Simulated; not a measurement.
# ZrO2 with Sn replacing Zr: Gradients around a point defect

Defect: Sn replacing Zr, neutral cell, 24 atoms; a supercell of ZrO2 (fluorite type, Fm-3m) built from a Materials Project structure (computed, not necessarily an observed phase), with all atoms left at the host's positions.

Space group Fm-3m (No. 225); a = 10.1803 Å.

```
site  Wyckoff  site symmetry       x       y       z
  Sn       4a           m-3m  0.0000  0.0000  0.0000
 Zr2      24d           m.mm  0.2500  0.2500  0.0000
 Zr8       4b           m-3m  0.5000  0.5000  0.5000
  O9      32f            .3m  0.1250  0.1250  0.1250
 O12      32f            .3m  0.6250  0.3750  0.3750
```

One atom of each set is listed; the run and its k-mesh use a cell of 24 atoms with edges of 7.20, 7.20, 7.20 Å.

Method: Kohn–Sham DFT, PBE, plane waves and PAW, scalar-relativistic, 420 eV cutoff, Γ-centred 3×3×3 k-points, Fermi–Dirac smearing 0.01 eV.

C_Q = eQV_zz/h, which is 24.18 MHz for Q = 1 b and V_zz = 10²¹ V/m²; η = (V_xx − V_yy)/V_zz.

Moments used: Q(17O) = -25.58 mb; Q(91Zr) = -176.0 mb. A dash for C_Q marks nuclei without such a moment.

(1) What gradients do the nuclei at and around the defect feel?

Results:

(1) The run is not spin-polarised.

```
site  atoms alike  distance (Å)  to the next image (Å)  V_zz (10²¹ V/m²)     η  C_Q (MHz)
  Sn            1          0.00                   7.20              0.00     –          –
  O9            8          2.20                   5.55              2.72  0.00      -1.68
 Zr2            6          3.60                   3.60             -1.17  0.14       4.99
 O12            8          4.22                   4.22              0.51  0.00     -0.313
 Zr8            1          5.09                   5.09              0.00     –          0
```

In the pure host every site is cubic and has no gradient, so all of these come from the defect and its images.

The impurity has 8 O at 2.20 Å. Its isomer shift, from the density at the nucleus and a line fitted to measured compounds (rms miss 0.12 mm/s), is 0.08 mm/s against SnO₂, with ΔE_Q = 0.00 mm/s.

The defect repeats with the cell of 24 atoms, so it feels its images. Zr2, O12 and Zr8 lie about as near to a second image as to the first, so V_zz and η there (zeros too) aren't those beside a lone defect. This high-symmetry form of ZrO2 is unstable when cold, to shifts of the oxygen columns, towards the tetragonal form. The symmetry of the cell holds that distortion back, wholly or in part, and it would change the field gradients, the more the larger the distortion. Without spin–orbit coupling (the program notes it for Sn and Zr) the gradients can shift by some per cent, and by up to a factor of two, as the program warns. The neighbours have not yet relaxed around the defect (largest force 0.094 eV/Å), so a real crystal will differ.

Timing: a run of the calculation behind this (24 atoms in its input) took 19 s of wall time on one thread of Arm Neoverse V1. Launch command: `dft run input.yaml --threads 1 --pin off --max-ram 2560MiB --backend cpu --events-out ev --progress --plain --runs-dir out`. The machine was shared, and the program was a development build.
